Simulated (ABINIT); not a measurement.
# SiC (Moissanite 3C) (F-43m) in ABINIT: settings compared, part 2 of 2

ABINIT 10.8.3 (patched build). Earlier steps stand in the parts before.

**3. Single point, LDA**

run.abi

```
pp_dirpath "./"
pseudos "Si.upf, C.upf"

acell 3.0815713524 3.0815713524 3.0815713524 Angstrom
rprim
     0.0000000000     0.7071067812     0.7071067812
     0.7071067812     0.0000000000     0.7071067812
     0.7071067812     0.7071067812     0.0000000000
ntypat 2
znucl 14 6
natom 2
typat 1 2
xred
     0.0000000000     0.0000000000     0.0000000000
     0.7500000000     0.7500000000     0.7500000000

ecut 37.0

kptopt 1
ngkpt 8 8 8
nshiftk 1
shiftk 0.0 0.0 0.0

ixc 7

nband 8
occopt 3
tsmear 0.05 eV

nstep 100
tolvrs 1.0e-10

iomode 3
prtwf 0
prtden 0
prteig 0
prtebands 0
enunit 1
```

Potentials or basis: PseudoDojo NC SR LDA v0.4.1 standard.

Run with:

```
$ abinit run.abi > log 2>&1
```

run.abo:

```text
.Version 10.8.3 of ABINIT
 Symmetries : space group F-4 3 m (#216); Bravais cF (face-center cubic)
================================================================================
 Values of the parameters that define the memory need of the present run
     intxc =       0    ionmov =       0      iscf =       7    lmnmax =       6
     lnmax =       6     mgfft =      32  mpssoang =       3    mqgrid =    3001
     natom =       2  nloc_mem =       1    nspden =       1   nspinor =       1
    nsppol =       1      nsym =      24    n1xccc =    2501    ntypat =       2
    occopt =       3   xclevel =       1
       mpw =        1514          nfft =       32768          nkpt =          29
================================================================================
================================================================================

--------------------------------------------------------------------------------
------------- Echo of variables that govern the present computation ------------
--------------------------------------------------------------------------------
 -outvars: echo values of preprocessed input variables --------
            acell      5.8233258935E+00  5.8233258935E+00  5.8233258935E+00 Bohr
              amu      2.80855000E+01  1.20110000E+01
             ecut      3.70000000E+01 Hartree
           enunit           1
              ixc           7
         kptrlatt        8    0    0      0    8    0      0    0    8
          kptrlen      4.65866071E+01
            natom           2
            nband           8
            ngfft          32      32      32
             nkpt          29
            nstep         100
             nsym          24
           ntypat           2
           occopt           3
           prtden           0
        prtebands           0
           prteig           0
            prtwf           0
            rprim      0.0000000000E+00  7.0710678120E-01  7.0710678120E-01
                       7.0710678120E-01  0.0000000000E+00  7.0710678120E-01
                       7.0710678120E-01  7.0710678120E-01  0.0000000000E+00
          spgroup         216
           tolvrs      1.00000000E-10
           tsmear      1.83746611E-03 Hartree
            typat      1  2
           xangst      0.0000000000E+00  0.0000000000E+00  0.0000000000E+00
                       3.2685000001E+00  3.2685000001E+00  3.2685000001E+00
[... 114 lines left out ...]
 rms dE/dt=  0.0000E+00; max dE/dt=  0.0000E+00; dE/dt below (all hartree)
    1       0.000000000000      0.000000000000      0.000000000000
    2       0.000000000000      0.000000000000      0.000000000000

 cartesian coordinates (angstrom) at end:
    1      0.00000000000000     0.00000000000000     0.00000000000000
    2      3.26850000005054     3.26850000005054     3.26850000005054

 cartesian forces (hartree/bohr) at end:
    1     -0.00000000000000    -0.00000000000000    -0.00000000000000
    2     -0.00000000000000    -0.00000000000000    -0.00000000000000
 frms,max,avg= 0.0000000E+00 0.0000000E+00   0.000E+00  0.000E+00  0.000E+00 h/b

 cartesian forces (eV/Angstrom) at end:
    1     -0.00000000000000    -0.00000000000000    -0.00000000000000
    2     -0.00000000000000    -0.00000000000000    -0.00000000000000
 frms,max,avg= 0.0000000E+00 0.0000000E+00   0.000E+00  0.000E+00  0.000E+00 e/A
 length scales=  5.823325893479  5.823325893479  5.823325893479 bohr
              =  3.081571352400  3.081571352400  3.081571352400 angstroms
 Fermi (or HOMO) energy (eV) =   7.77591   Average Vxc (eV)= -11.46605
 Eigenvalues (   eV  ) for nkpt=  29  k points:
 kpt#   1, nband=  8, wtk=  0.00195, kpt=  0.0000  0.0000  0.0000 (reduced coord)
  -8.21871    7.10657    7.10657    7.10657   13.39204   14.30931   14.30931   14.30931
 prteigrs : prtvol=0 or 1, do not print more k-points.

--- !EnergyTerms
iteration_state     : {dtset: 1, }
comment             : Components of total free energy in Hartree
kinetic             :  5.91848934518208E+00
hartree             :  1.15542773012394E+00
xc                  : -3.77802530531697E+00
Ewald energy        : -1.04656108773520E+01
psp_core            :  6.31415798579652E-01
local_psp           : -4.07529833700161E+00
non_local_psp       :  2.97225136806272E-01
internal            : -1.03163765089787E+01
'-kT*entropy'       : -1.21772296459780E-09
total_energy        : -1.03163765101964E+01
total_energy_eV     : -2.80722905877920E+02
band_energy         :  3.63837588724645E-01
...

 Cartesian components of stress tensor (hartree/bohr^3)
  sigma(1 1)=  1.77005126E-04  sigma(3 2)=  0.00000000E+00
  sigma(2 2)=  1.77005126E-04  sigma(3 1)=  0.00000000E+00
  sigma(3 3)=  1.77005126E-04  sigma(2 1)=  0.00000000E+00

-Cartesian components of stress tensor (GPa)         [Pressure= -5.2077E+00 GPa]
- sigma(1 1)=  5.20767061E+00  sigma(3 2)=  0.00000000E+00
- sigma(2 2)=  5.20767061E+00  sigma(3 1)=  0.00000000E+00
- sigma(3 3)=  5.20767061E+00  sigma(2 1)=  0.00000000E+00

== END DATASET(S) ==============================================================
================================================================================

 -outvars: echo values of variables after computation  --------
            acell      5.8233258935E+00  5.8233258935E+00  5.8233258935E+00 Bohr
           etotal     -1.0316376510E+01
            fcart     -0.0000000000E+00 -0.0000000000E+00 -0.0000000000E+00
                      -0.0000000000E+00 -0.0000000000E+00 -0.0000000000E+00
            rprim      0.0000000000E+00  7.0710678120E-01  7.0710678120E-01
                       7.0710678120E-01  0.0000000000E+00  7.0710678120E-01
                       7.0710678120E-01  7.0710678120E-01  0.0000000000E+00
           strten      1.7700512630E-04  1.7700512630E-04  1.7700512630E-04
                       0.0000000000E+00  0.0000000000E+00  0.0000000000E+00
           xangst      0.0000000000E+00  0.0000000000E+00  0.0000000000E+00
                       3.2685000001E+00  3.2685000001E+00  3.2685000001E+00
             xred      0.0000000000E+00  0.0000000000E+00  0.0000000000E+00
                       7.5000000000E-01  7.5000000000E-01  7.5000000000E-01
 Calculation completed.
```

Hardware: 1 thread of Arm Neoverse V1, shared host.

Results:

| Quantity | Value |
| --- | --- |
| Free energy | -280.7229 eV |
| Pressure | -5.2 GPa |
| Band gap on the k mesh | 1.33 eV, indirect (least direct gap 4.53 eV) |
| Valence electrons inside the program's atomic spheres | Si 1.95; C 4.21 |

**4. Relaxation of cell and atoms, PBEsol**

run.abi

```
# Pseudopotentials
pp_dirpath "./"
pseudos "Si.upf, C.upf"

# Structure
acell 5.8233258895 5.8233258895 5.8233258895
rprim
     0.0000000000     0.7071067812     0.7071067812
     0.7071067812     0.0000000000     0.7071067812
     0.7071067812     0.7071067812     0.0000000000
ntypat 2
znucl 14 6
natom 2
typat 1 2
chkprim 0
chksymtnons 0
tolsym 1.0e-6
xred
            0.0            0.0            0.0
            3/4            3/4            3/4

# Plane-wave basis
ecut 37.0
ecutsm 0.5

# k points
kptopt 1
ngkpt 8 8 8
nshiftk 1
shiftk 0.0 0.0 0.0

# Exchange and correlation
ixc -116133

# Bands and occupations
nband 8
occopt 3
tsmear 0.05 eV

# SCF cycle
nstep 80
tolvrs 1.0e-12

# Output
iomode 3
prteig 0
prtebands 0
prtwf 0
prtden 0

# Relaxation
ionmov 22
optcell 2
ntime 50
tolmxf 2.0e-5
dilatmx 1.08
```

Potentials or basis: PseudoDojo NC SR PBEsol v0.4.1 standard.

Run with:

```
$ abinit run.abi > log 2>&1
```

Results (log left out):

```yaml
Free_energy: -279.0776 eV
Relaxed_volume: 10.34 Å³/atom
Relaxed_cell: a = 3.081 Å, b = 3.081 Å, c = 3.081 Å, α = 60.00°, β = 60.00°, γ = 60.00°
Space_group_after_relaxing_to_0.05_Å: F-43m (No. 216)
Energy_gained_by_relaxing: 0.0 meV/atom
Ionic_steps: 3
Pressure_after_relaxing: 0.0 GPa
Band_gap_on_the_k_mesh: 1.24 eV, indirect (least direct gap 4.46 eV)
```

Final structure:
```cif
data_structure
_symmetry_space_group_name_H-M 'P 1'
_symmetry_Int_Tables_number 1
_cell_length_a 3.0813
_cell_length_b 3.0813
_cell_length_c 3.0813
_cell_angle_alpha 60.000
_cell_angle_beta 60.000
_cell_angle_gamma 60.000
_cell_volume 20.69
loop_
_atom_site_label
_atom_site_type_symbol
_atom_site_fract_x
_atom_site_fract_y
_atom_site_fract_z
_atom_site_occupancy
Si1 Si 0.00000 0.00000 0.00000 1
C1 C 0.75000 0.75000 0.75000 1
```

A k mesh can miss the band edges. Expect the measured gap to be larger: semilocal functionals such as PBEsol lack the derivative discontinuity.

**5. Single point, PBEsol (cell relaxed)**

run.abi

```
# Pseudopotentials
pp_dirpath "./"
pseudos "Si.upf, C.upf"

# Structure
acell 3.0813036276 3.0813036276 3.0813036276 Angstrom
rprim
     0.0000000000     0.7071067812     0.7071067812
     0.7071067812     0.0000000000     0.7071067812
     0.7071067812     0.7071067812     0.0000000000
ntypat 2
znucl 14 6
natom 2
typat 1 2
xred
     0.0000000000     0.0000000000     0.0000000000
     0.7500000000     0.7500000000     0.7500000000
chkprim 0
chksymtnons 0
tolsym 1.0e-6

# Plane-wave basis
ecut 37.0

# k points
kptopt 1
ngkpt 8 8 8
nshiftk 1
shiftk 0.0 0.0 0.0

# Exchange and correlation
ixc -116133

# Bands and occupations
nband 8
occopt 3
tsmear 0.00183747

# SCF cycle
nstep 100
tolvrs 1.0e-10

# Output
iomode 3
prtwf 0
prtden 0
prteig 0
prtebands 0
enunit 2
```

Run with:

```
$ abinit run.abi > log 2>&1
```

Results (log left out):

```yaml
Free_energy: -279.0780 eV
Pressure: -0.3 GPa
Band_gap_on_the_k_mesh: 1.24 eV, indirect (least direct gap 4.46 eV)
Valence_electrons_inside_the_program's_atomic_spheres: Si 1.93; C 4.21
```

Levels at points of the mesh, in eV from the valence-band top:
```csv
k point,band 2,band 3,band 4,band 5,band 6,band 7
"(0.00, 0.00, 0.00)",0.00,0.00,0.00,6.18,7.24,7.24
"(0.50, 0.00, 0.00)",-8.61,-1.06,-1.06,5.36,7.14,7.14
"(0.50, 0.50, 0.00)",-7.85,-3.22,-3.22,1.24,4.20,13.92
```

A k mesh can miss the band edges.

**6. Overview**

| task | level | potentials or basis | cell | cell freedom (optcell) | optimiser (ionmov) | cutoff smearing ecutsm (Ha) | force stop (Ha/bohr) | gap on the mesh (eV) | pressure (GPa) |
| --- | --- | --- | --- | --- | --- | --- | --- | --- | --- |
| single point | PBE | PseudoDojo NC SR PBE v0.4.1 standard | as given | - | - | - | - | 1.36 | 3.0 |
| single point | LDA | PseudoDojo NC SR LDA v0.4.1 standard | as given | - | - | - | - | 1.33 | -5.2 |
| relaxation of cell and atoms | PBEsol | PseudoDojo NC SR PBEsol v0.4.1 standard | relaxed | 2 | 22 | 0.5 | 2e-05 | 1.24 | 0.0 |
| single point | PBEsol | PseudoDojo NC SR PBEsol v0.4.1 standard | cell relaxed | - | - | - | - | 1.24 | -0.3 |

Alike in all rows: no spin polarisation; k mesh 8 × 8 × 8; cutoff (eV) 1007; smearing fermi-dirac 0.05 eV.

Absolute energies hang on the potentials; compare differences alone.

**7. Against experiment**

Step 2. Measured gap of SiC: 2.4 eV (indirect; quoted in “Insight into the structural, elastic and electronic properties of a new orthorhombic 6O-SiC polytype”, 2020, pmc:7200658). This calculation gives 1.36 eV (-1.04 eV). The value is that of PBE on a finite k mesh, which can miss the band edges, without temperature or zero-point motion. Semilocal functionals fall short of measured gaps as a rule.

Step 3. Measured gap of SiC: 2.4 eV (indirect; quoted in “Insight into the structural, elastic and electronic properties of a new orthorhombic 6O-SiC polytype”, 2020, pmc:7200658). This calculation gives 1.33 eV (-1.07 eV). The value is that of LDA on a finite k mesh, which can miss the band edges, without temperature or zero-point motion. Semilocal functionals fall short of measured gaps as a rule.
